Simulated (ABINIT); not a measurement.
The system is TiAs.

```
As Ti
1.0
     3.68019    0.00000    0.00000
    -1.84009    3.18714    0.00000
     0.00000    0.00000    6.02367
As Ti
2 2
Cartesian
  0.0000 2.1248 1.5059
  1.8401 1.0624 4.5178
  0.0000 0.0000 0.0000
  0.0000 0.0000 3.0118
```

The cell is a database's computed one.

* Program: ABINIT 10.8.3 (patched build)
* Task: single point
* Functional: PBE
* Potentials or basis: JTH PAW PBE v2.0
* Cutoff: 408 eV
* k mesh: 8 × 8 × 5
* Occupations: fermi-dirac, width 0.05 eV
* Spin: no spin polarisation

On this cell: pressure 1.3 GPa; largest force under 0.003 eV/Å; band gap on the k mesh none (metal or under the smearing width).

The same run follows on a disturbed copy (atoms moved at random, drawn with an rms of 0.05 Å):

```
CELL_PARAMETERS angstrom
3.68019 0.00000 0.00000
-1.84009 3.18714 0.00000
0.00000 0.00000 6.02367
ATOMIC_POSITIONS crystal
As 0.34565 0.66954 0.24646
As 0.68048 0.34792 0.75320
Ti 0.99126 0.99308 0.99752
Ti 0.00378 0.00674 0.48263
```

Problem. What changes?

Solution. The energy (extrapolated to zero smearing) moves by +20.7 meV/atom; pressure 1.9 GPa; largest force 0.992 eV/Å; band gap on the k mesh none (metal or under the smearing width).

Forces on the atoms (eV/Å):
```
As  -0.443 -0.053 -0.182
As  -0.192 -0.404 -0.650
Ti   0.420  0.478 -0.136
Ti   0.215 -0.022  0.968
```

Stress tensor (GPa, compression positive):
```
0.78 0.50 0.06
0.50 1.91 0.16
0.06 0.16 2.96
```

Run times: of two timed runs behind this (PBE single point; inputs of 4 atoms), the shorter took 58 s of wall time and the longer 5.4 min, on one thread of Arm Neoverse V2. Launch command: `abinit run.abi > log 2>&1`. The hosts were shared, so the times are rough.
